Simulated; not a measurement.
## Relaxation: NaHF₂

Input:

```yaml
crystal:
  lattice:
    - [1.19991, -3.294029, 0.0]
    - [0.0, 1.865552, -2.968186]
    - [3.921498, 3.294029, 0.0]
  atoms:
    - { symbol: Na, position: [0.0, 0.0, 0.0] }
    - { symbol: H, position: [0.5, 0.5, 0.5] }
    - { symbol: F, position: [0.41, 0.59, 0.23] }
    - { symbol: F, position: [0.59, 0.41, 0.77] }
  symmetry: { tolerance: 0.0003 }
kpoints:
  mp_grid: { grid: [6, 6, 6], shift: [0, 0, 0] }
magnetization:
  spin_polarized: false
scf:
  occupations: { method: fermi_dirac }
  lower_state_search: "off"
hamiltonian:
  pseudopotentials: { kind: paw }
  xc: pbe
basis:
  ecutwfc: 420
  fft_grid_basis: typed
relax:
  max_steps: 60
  cell: { p_target: 0.0 }
  f_tol: 0.03
output:
  forces: true
  stress: true
  eigenvalues: true
  bader: true
  populations: true
  elf: true
  write_potential: true
  volumetric_format: npy
  dos:
    e_range: [-12, 8]
    de: 0.05
    projected: { site_lists: { F: [F], H: [H], Na: [Na] } }
checkpoint:
  read: saved_state
```

Run with:

```bash
dft run input.yaml --threads 2 --pin off --max-ram 2560MiB --backend cpu --events-out ev --progress --plain --runs-dir out
```

Origin of the cell: a database entry, scaled a little.

The smearing width isn't typed, so it takes its default of 0.1 eV.

The saved state is a converged single point of the same cell.

Output (shortened):

```
SCF iter   1: F=—  HF=-3122.143381 eV  Δρ=4.95e-4  dr2=8.91e-5
SCF iter   2: F=—  HF=-3122.143783 eV  Δρ=2.46e-4  dr2=1.12e-5
SCF iter   3: F=—  HF=-3122.143964 eV  Δρ=9.52e-5  dr2=2.43e-6
SCF iter   4: F=—  HF=-3122.143982 eV  Δρ=3.89e-5  dr2=3.73e-7
SCF iter   5: F=-3122.143984 eV  HF=-3122.143984 eV  Δρ=4.33e-6  dr2=3.83e-9
relax step   1: F+E_penalty+E_count = -3122.143984 eV  Δ(F+E_penalty+E_count) = +0.000e0 eV  max|allowed force component| = 2.218e0 eV/Å  Δτ_max = 0.0000 Å  P = -4.104 GPa  Ω = 50.073 Å³  (5 […]
relax step   2: F+E_penalty+E_count = -3122.421551 eV  Δ(F+E_penalty+E_count) = -2.776e-1 eV  max|allowed force component| = 1.035e0 eV/Å  Δτ_max = 0.0689 Å  P = -1.588 GPa  Ω = 49.308 Å³  en […]
relax step   3: F+E_penalty+E_count = -3122.463912 eV  Δ(F+E_penalty+E_count) = -4.236e-2 eV  max|allowed force component| = 5.409e-1 eV/Å  Δτ_max = 0.0593 Å  P = +1.570 GPa  Ω = 49.086 Å³  e […]
relax step   4: F+E_penalty+E_count = -3122.474353 eV  Δ(F+E_penalty+E_count) = -1.044e-2 eV  max|allowed force component| = 7.378e-2 eV/Å  Δτ_max = 0.0232 Å  P = +0.018 GPa  Ω = 49.639 Å³  e […]
relax step   5: F+E_penalty+E_count = -3122.474299 eV  Δ(F+E_penalty+E_count) = +5.409e-5 eV  max|allowed force component| = 1.042e-2 eV/Å  Δτ_max = 0.0017 Å  P = +0.055 GPa  Ω = 49.766 Å³  e […]
relax step   6: F+E_penalty+E_count = -3122.474011 eV  Δ(F+E_penalty+E_count) = +2.878e-4 eV  max|allowed force component| = 1.264e-3 eV/Å  Δτ_max = 0.0001 Å  P = +0.008 GPa  Ω = 49.870 Å³  e […]
relax step   7: F+E_penalty+E_count = -3122.474225 eV  Δ(F+E_penalty+E_count) = -2.138e-4 eV  max|allowed force component| = 1.818e-3 eV/Å  Δτ_max = 0.0000 Å  P = +0.022 GPa  Ω = 49.870 Å³  stress off target by 1.47e-1 GPa […]
relax step   8: F+E_penalty+E_count = -3122.473934 eV  Δ(F+E_penalty+E_count) = +2.908e-4 eV  max|allowed force component| = 5.853e-3 eV/Å  Δτ_max = 0.0026 Å  P = +0.008 GPa  Ω = 49.966 Å³  e […]
relax step   9: F+E_penalty+E_count = -3122.474633 eV  Δ(F+E_penalty+E_count) = -6.980e-4 eV  max|allowed force component| = 5.940e-3 eV/Å  Δτ_max = 0.0000 Å  P = +0.025 GPa  Ω = 49.966 Å³  stress off target by 3.48e-2 GPa […]
SCF 9 converged in 5 iterations: F = -3122.474633 eV  dr2 = 1.52e-11
basis re-selected at this cell: Δ(F+E_penalty+E_count) = -6.980e-4 eV, ΔP = +0.017 GPa vs the last step (what re-selecting the basis moved, of the pressure what is left beyond the Pulay corre […]
SCF converged after 5 iterations
Free energy (F): -3122.474633 eV
Harris-Foulkes:  -3122.474632 eV  (|F-HF|=3.26e-9)
Internal energy: -3122.474633 eV  (E = F + TS)
E sigma→0 (E₀):  -3122.474633 eV
Fermi energy:    1.645037 eV
--- Per-component energies (eV) ---
  E_band       = -346.085278
  E_kinetic    = 548.018246
  E_local      = -2706.219349  (includes V_loc(G=0)·N_el)
  E_nonlocal   = 263.517753
  E_hartree    = 994.161032
  E_xc         = -208.196995
  E_vxc        = -267.039889  (∫ρ·V_xc dr)
  E_paw        = -664.876102  (= ΣΔE_a)
  E_vpaw       = -172.687496  (= ΣTr[D̂ρ^β])
  E_aug_tail   = 0.003420  (compensation charges beyond the density's cutoff)
  E_ewald      = -1348.882637
  E_smearing   = -0.000000  (= −TS)
  Σ components = -3122.474633   (vs F -3122.474633, Δ=0.00e0)
--- Forces (eV/Å), atoms counted from 1 ---
  atom   1  Na     0.000000    -0.000000    -0.000000
  atom   2  H      0.000000    -0.000000    -0.000000
  atom   3  F     -0.005940    -0.002164    -0.001360
  atom   4  F      0.005940     0.002164     0.001360
  max |Σ_I F_I| component: 8.67e-19 eV/Å
--- Stress (GPa, compression-positive) ---
        0.010394      -0.008905      -0.005597
       -0.008905       0.031597      -0.002039
       -0.005597      -0.002039       0.033559
  P = ⅓ Tr σ = 0.0252 GPa (0.252 kbar)
--- Relaxed structure (7 steps of the walk, 7 accepted, 2 SCFs on fresh bases) ---
  F+E_penalty+E_count = -3122.474633 eV   max|allowed force component| = 5.940e-3 eV/Å   (the final SCF, on the basis selected at the relaxed cell)
  cell:  # Å, volume = 49.9657 Å³
    - [1.208643, -3.318011, 3.405e-6]
    - [-8.634e-13, 1.879137, -2.989793]
    - [3.847181, 3.280543, -0.023553]
  atoms:
    - { symbol: Na, position: [1.234e-19, 2.916e-19, 1.557e-19] }
    - { symbol: H, position: [0.500000, 0.500000, 0.5] }
    - { symbol: F, position: [0.417387, 0.582613, 0.252162] }
    - { symbol: F, position: [0.582613, 0.417387, 0.747838] }
--- Löwdin populations: 4 sites ---
  site symbol       q [e]
     0     Na      8.1918
     1      H      0.5595
     2      F      7.5834
     3      F      7.5834
  spilling = 0.003420 (of n_electrons = 24.000000)
--- Bader charges: 4 sites ---
  site symbol  charge [e]  shift [e]
     0     Na      0.9011     0.0005
     1      H      0.7146     0.0034
     2      F     -0.8078     0.0014
     3      F     -0.8078     0.0014
  estimated error of the sums over rays = 2.2e-4 e
```

The starting structure.

Space group R-3m (No. 166); the run's cell has a = 3.506 Å, b = 3.506 Å, c = 5.121 Å, α = 69.98°, β = 110.02°, γ = 120.00°. Shortest distances: F–H 1.27 Å, F–Na 2.30 Å, F–F 2.54 Å, H–Na 3.10 Å, Na–Na 3.51 Å, H–H 3.51 Å.

The relaxed structure.

Space group R-3m (No. 166); the run's cell has a = 3.531 Å, b = 3.531 Å, c = 5.056 Å, α = 69.56°, β = 110.44°, γ = 120.00°. Shortest distances: F–H 1.15 Å, F–F 2.29 Å, F–Na 2.35 Å, H–Na 3.08 Å, Na–Na 3.53 Å, H–H 3.53 Å.

| Quantity | Value |
| --- | --- |
| Free energy lowered by | 82.7 meV/atom |
| Volume change | -0.22 % |
| Final pressure | 0.03 GPa |
| Relaxation steps listed | 9 |
| Formation energy (elements under the same functional, gases as molecules, uncorrected) | -2.250 eV/atom |

Caveats: the database entry stands far from equilibrium and may be faulty; the relaxation held the start's symmetry, so the end may be a saddle point.

The run took 18 s on 2 threads of Arm Neoverse V2, with other jobs on the host, peak memory 0.31 GiB, from a saved density.
